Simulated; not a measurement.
In2Si2O7: Quadrupolar parameters

The cell is an entry of the Crystallography Open Database (COD), its atoms then relaxed with PBE in this cell.

```cif
data_In2Si2O7
_symmetry_space_group_name_H-M 'Fd-3m:1'
_symmetry_Int_Tables_number 227
_cell_length_a 9.4130
_cell_length_b 9.4130
_cell_length_c 9.4130
_cell_angle_alpha 90.000
_cell_angle_beta 90.000
_cell_angle_gamma 90.000
loop_
_atom_site_label
_atom_site_type_symbol
_atom_site_symmetry_multiplicity
_atom_site_Wyckoff_symbol
_atom_site_fract_x
_atom_site_fract_y
_atom_site_fract_z
In In 16 c 0.6250 0.6250 0.1250
Si Si 16 d 0.1250 0.1250 0.6250
O9 O 8 a 0.7500 0.7500 0.2500
O11 O 48 f 0.0537 0.2500 0.7500
```

One atom of each set is listed; the run and its k-mesh use a cell of 22 atoms with edges of 6.66, 6.66, 6.66 Å.

All values are calculated (DFT, PBE, plane waves and PAW, scalar-relativistic, 420 eV cutoff, Γ-centred 4×4×4 k-points, Fermi–Dirac smearing 0.02 eV), not measured.

V_zz is the principal component of the electric field gradient with the largest magnitude, η = (V_xx − V_yy)/V_zz and C_Q = eQV_zz/h.

¹¹³In: I = 9/2, Q = 761.0 mb; 17O: I = 5/2, Q = -25.58 mb. Quadrupole moments are those of Pyykkö's year-2017 table.

(1) What field gradients does the calculation give at each kind of site?

Answers

(1) 

```tsv
site	atoms	first shell	V_zz (10²¹ V/m²)	η	C_Q (MHz)
In	4	8 O at 2.04–2.37 Å	-14.26	0.00	-262
Si	4	6 O at 1.79 Å	-0.032	0.00	–
O9	2	4 In at 2.04 Å	0.00	–	0
O11	12	2 Si at 1.79 Å, angle 136°; also 2 In at 2.37 Å	5.30	0.95	-3.28
```

An axis of threefold or higher order runs through In and Si, so V_zz lies along it and η is zero. O9 sits on a cubic site, where every gradient vanishes.

Si has no stable isotope with a ground-state quadrupole moment in the table, so no C_Q is given.

At this cell the PBE pressure is 10 GPa, so with PBE the cell would grow if it were relaxed. Without spin–orbit coupling (the program notes it for In) the gradients can shift by some per cent, and by up to a factor of two, as the program warns. Where η is near 1 the sign of V_zz means little.

Cost: the run behind this (22 atoms in its input) took 31 s (wall time) on one thread of Intel Xeon Platinum 8488C (Sapphire Rapids), with a peak memory of 0.66 GiB. Command: `dft run input.yaml --threads 1 --pin off --max-ram 3072MiB --backend cpu --events-out ev --progress --plain --runs-dir out`. The host was shared, so the time is rough. The program was a development build.
